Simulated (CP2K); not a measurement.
The system is EuSe.

```
CELL_PARAMETERS angstrom
4.37770 0.00000 0.00000
2.18885 3.79120 0.00000
2.18885 1.26373 3.57438
ATOMIC_POSITIONS crystal
Eu 0.00000 0.00000 0.00000
Se 0.50000 0.50000 0.50000
```

| Property | Result |
| --- | --- |
| Program | CP2K 2026.2 |
| Task | single point |
| Functional | PBE |
| Potentials or basis | GTH_POTENTIALS Eu GTH-PBE-q17; POTENTIAL_UZH Se GTH-PBE-q6; DZVP-MOLOPT-SR-GTH, DZVP-MOLOPT-PBE-GTH basis |
| Density cutoff | 6123 eV |
| k mesh | 8 × 8 × 8 |
| Occupations | fermi-dirac, width 0.05 eV |
| Spin | collinear spin, ferromagnetic start |
| Starting moments | [7.0, 0.0] μB |

On this cell: pressure 1.6 GPa; largest force zero by symmetry; net moment 7.00 μB per cell; site moments Eu +7.02; Se -0.02 μB.

The same run follows on a disturbed copy (atoms moved at random, drawn with an rms of 0.05 Å):

```
CELL_PARAMETERS angstrom
4.37770 0.00000 0.00000
2.18885 3.79120 0.00000
2.18885 1.26373 3.57438
ATOMIC_POSITIONS crystal
Eu 0.01112 0.99827 0.99498
Se 0.50271 0.49315 0.50386
```

Task: What changes?

Result: The energy moves by +1.7 meV/atom; pressure 1.6 GPa; largest force 0.129 eV/Å; net moment 7.00 μB per cell; site moments Eu +7.02; Se -0.02 μB.

Forces in eV/Å, atoms in the order of the input:
```
Eu  -0.086 -0.025  0.093
Se   0.083  0.024 -0.092
```

Caveats: the basis of atomic orbitals isn't converged, which shifts pressures, moduli and gaps; a cell with one magnetic atom can't hold antiferromagnetic order, which such compounds often take.

Time and hardware: of two timed runs behind this (PBE single point; inputs of 2 atoms), the shorter took 3.6 min of wall time and the longer 5.6 min, on 4 threads of Intel Xeon Platinum 8488C (Sapphire Rapids). Launch command: `OMP_NUM_THREADS=4 cp2k.psmp -i euse_scf.inp -o euse_scf.out`. The hosts were shared, so the times are rough.
